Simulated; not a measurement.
Runs of the program on KNbO3. It takes space group P4mm (No. 99, tetragonal). The conventional cell has a = 3.996 Å, b = 3.996 Å, c = 4.063 Å, α = 90.00°, β = 90.00°, γ = 90.00°. Around Nb (site symmetry 4mm) lie 5 O at 1.85 to 2.00 Å. K (site symmetry 4mm) has 12 O at 2.79 to 2.91 Å as nearest neighbours. O (site symmetry 2mm) is surrounded by 2 Nb at 2.00 Å. O (site symmetry 4mm) is surrounded by 1 Nb at 1.85 Å. Measurements of this composition are mostly on another form, of space group No. 38.

| task | level | potentials or basis | spin | U | cell | k mesh | cutoff (eV) | smearing | hubbard projectors | double counting | other keys | mesh quality | gap on the mesh (eV) | pressure (GPa) | largest force (eV/Å) |
| --- | --- | --- | --- | --- | --- | --- | --- | --- | --- | --- | --- | --- | --- | --- | --- |
| single point | RPBE | built-in PAW | off | - | as given | 7 × 7 × 7 | 420 | methfessel-paxton 0.025 eV | - | - | - | not flagged | 1.71 | (a) | 0.12 |
| single point | SVWN5 | JTH PAW LDA | collinear, ferromagnetic start | - | cell strained at random at fixed volume | 5 × 5 × 5 | 1380 | cold 0.025 eV | - | - | scf.mixing.algorithm = anderson; scf.mixing.beta = 0.9 | not flagged | 1.61 | -6.8 | 0.52 |
| projected density of states | r2SCAN0+D3(BJ) | SSSP efficiency PAW | off | - | as given | 4 × 4 × 4 | 816 | fermi-dirac 0.05 eV | - | - | - | not flagged | 3.90 | -6.8 | (c) |
| single point | RPBE+D4+U | PseudoDojo stringent (PBE files) | SOC, no magnetisation | Nb d U = 2 eV | as given | 7 × 7 × 7 | 1252 | fermi-dirac 0.05 eV | ortho-atomic (the default) | fll | - | not flagged | (b) | 2.5 | 0.22 |
| single point | BHLYP+D3(BJ)-ATM+U | built-in PAW | SOC, no magnetisation | Nb d U = 6.0 eV | volume scaled by 1.25 | 3 × 3 × 3 | 420 | gaussian 0.02 eV | ortho-atomic (the default) | fll | scf.eigensolver.kind = davidson; … | coarse | 6.58 | (d) | 2.85 |

**Question.** Estimate the missing entries.

**Answer.** (a) 7.4; (b) 1.92; (c) 0.44; (d) -32.5.

Caveats: some runs use coarse meshes; odd divisions of the mesh miss points on the zone boundary, where band edges often lie, so the gap on the mesh can be too wide (some runs); the PAW data sets come from PBE, with cores solved anew for the run's functional, which leaves a small shift of forces and pressure (some runs); the thresholds are loose for stress (some runs); the starting moments weren't kept (some runs); the dispersion damping was fitted for another functional or another form of the correction (some runs); the potentials were made for another functional, which shifts forces and pressure (some runs); moments are unreliable in this version under spin-orbit coupling with a hybrid or U, so they aren't listed (some runs).

A k mesh can miss the band edges, and rows without SOC leave out spin-orbit coupling on Nb.

Runs at the PBE level aren't shown here.

Timing: 5 timed runs behind this (inputs of 5 atoms) took 5 s to 2.8 min of wall time each (median 92 s), on 2 threads of Arm Neoverse V1. Of these: RPBE single point, 5 s; SVWN5 single point, 86 s; RPBE+D4+U single point with spin-orbit coupling, 1.9 min. Launch command: `dft run input.yaml --threads 2 --pin off --max-ram 5120MiB --backend cpu --events-out ev --progress --plain --runs-dir out`. Each time covers all that its run computed. The hosts were shared, so the times are rough. The program was a development build.
